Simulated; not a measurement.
CaF2 (Fluorite): the effect of functional

The system is CaF2 (Fluorite).

```xyz
3
Lattice="0.0000 2.7491 2.7491 2.7491 0.0000 2.7491 2.7491 2.7491 0.0000" Properties=species:S:1:pos:R:3 pbc="T T T"
Ca    0.0000    0.0000    0.0000
F     4.1236    4.1236    4.1236
F     1.3745    1.3745    1.3745
```

The cell isn't the ideal one: volume scaled by 1.02.

Alike in all runs:

* Program: an electronic-structure code
* Task: single point
* Potentials or basis: all-electron LAPW, scalar-relativistic
* Basis error allowed: 0.002 eV/atom
* k mesh: 8 × 8 × 8
* Occupations: fermi-dirac, width 0.05 eV
* Spin: no spin polarisation

```tsv
functional	cutoff	gap on the mesh (eV)	pressure (GPa)
LDA	236 eV (chosen from the basis error)	?	?
PBEsol	237 eV (chosen from the basis error)	6.99	-3.4
r2SCAN	237 eV (chosen from the basis error)	7.84	-2.7
```

Task: What does the run with functional LDA give?

Result: gap on the mesh 6.80 eV; pressure -7.8 GPa.

A k mesh can miss the band edges.

Wall-clock times with 3 atoms in the input: LDA single point, 2.8 s; PBEsol single point, 2.9 s; r2SCAN single point, 3.7 s. They ran on 2 threads of Arm Neoverse V2. Each time covers all that its run computed. The hosts were shared, and the program was a development build.
